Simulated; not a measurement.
SnAs, 2 atoms in the cell. The structure is cubic, space group Fm-3m (No. 225). The conventional cell has a = 5.681 Å, b = 5.681 Å, c = 5.681 Å, α = 90.00°, β = 90.00°, γ = 90.00°. Sn (site symmetry m-3m) is surrounded by 6 As at 2.84 Å. As (site symmetry m-3m) is surrounded by 6 Sn at 2.84 Å. 

```yaml
Program: an electronic-structure code
Task: band structure
Functional: r2SCAN
Potentials_or_basis: built-in PAW
Cutoff: "500 eV (not typed: the program's choice for these potentials)"
k_mesh: 8 × 8 × 8
Occupations: fermi-dirac, width 0.05 eV
Spin: no spin polarisation
Path: "[[\"G\", \"X\", \"W\", \"K\", \"G\", \"L\", \"U\", \"W\", \"L\", \"K\"], [\"U\", \"X\"]]"
Points_for_each_segment_of_the_path: 14
```

Potentials or basis: built-in PAW.

Launch:

```console
$ dft run input.yaml --threads 2 --pin off --max-ram 5632MiB --backend cpu --events-out ev --progress --plain --runs-dir out
```

Hardware: 2 threads of Arm Neoverse V2 (shared host).

Question: Estimate the wall time of this run.

Answer: It took 4.8 s on 2 threads of Arm Neoverse V2, with other jobs on the host, peak memory 0.44 GiB. Counts: scf iterations 7, plane waves 1211, k points 29, bands 21.
